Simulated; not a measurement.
Runs of the program on SnS. The structure is cubic, space group F-43m (No. 216). The conventional cell has a = 6.530 Å, b = 6.530 Å, c = 6.530 Å, α = 90.00°, β = 90.00°, γ = 90.00°. Around Sn (site symmetry -43m) lie 4 S at 2.83 Å. S (site symmetry -43m) is surrounded by 4 Sn at 2.83 Å. Measurements of this composition are mostly on another form, of space group No. 62.

| task | level | potentials or basis | cell | k mesh | cutoff (eV) | share of exact exchange | screening of exact exchange | basis error allowed | gap on the mesh (eV) | pressure (GPa) | relaxed volume (Å³/atom) |
| --- | --- | --- | --- | --- | --- | --- | --- | --- | --- | --- | --- |
| relaxation of cell and atoms | LDA | all-electron LAPW, scalar-relativistic | relaxed | 7 × 7 × 7 | - | - | - | 0.001 eV/atom | - | 0.0 | 31.95 |
| relaxation of cell and atoms | BLYP | all-electron LAPW, scalar-relativistic | relaxed | 7 × 7 × 7 | - | - | - | 0.001 eV/atom | - | 0.0 | 36.81 |
| single point | HSE(alpha, omega) | all-electron PAW datasets made for the crystal | as given | 4 × 4 × 4 | 270 | 0.15 | 0.2 1/A | - | 0.41 | (a) | - |
| single point | HSE(alpha, omega) | all-electron PAW datasets made for the crystal | as given | 4 × 4 × 4 | 270 | 0.5 | 0.2 1/A | - | (c) | (b) | - |
| single point | HSE(alpha, omega) | all-electron PAW datasets made for the crystal | as given | 4 × 4 × 4 | 270 | 0.4 | 0.2 1/A | - | 0.84 | -1.0 | - |

Alike in all rows: no spin polarisation; smearing fermi-dirac 0.05 eV.

Fill in the values left out.

(a) -0.5; (b) -1.2; (c) 1.03.

Caveats: spin-orbit coupling is left out, which moves the levels of the heavy elements (some runs).

A k mesh can miss the band edges, and the runs leave out spin-orbit coupling on Sn.

The runs don't all hold the same shells in valence.

Runs at the PBE level aren't shown here.

Wall time of the runs with 2 atoms in the input: BLYP cell relaxation, 21 s; LDA cell relaxation, 23 s; HSE(alpha single point (3 runs), 43 to 49 s each. They ran on one thread of Arm Neoverse V2. Launch command: `dft run input.yaml --threads 1 --pin off --max-ram 3072MiB --backend cpu --events-out ev --progress --plain --runs-dir out`. The times give a sense of scale, and aren't a controlled comparison. The hosts were shared, and the program was a development build.
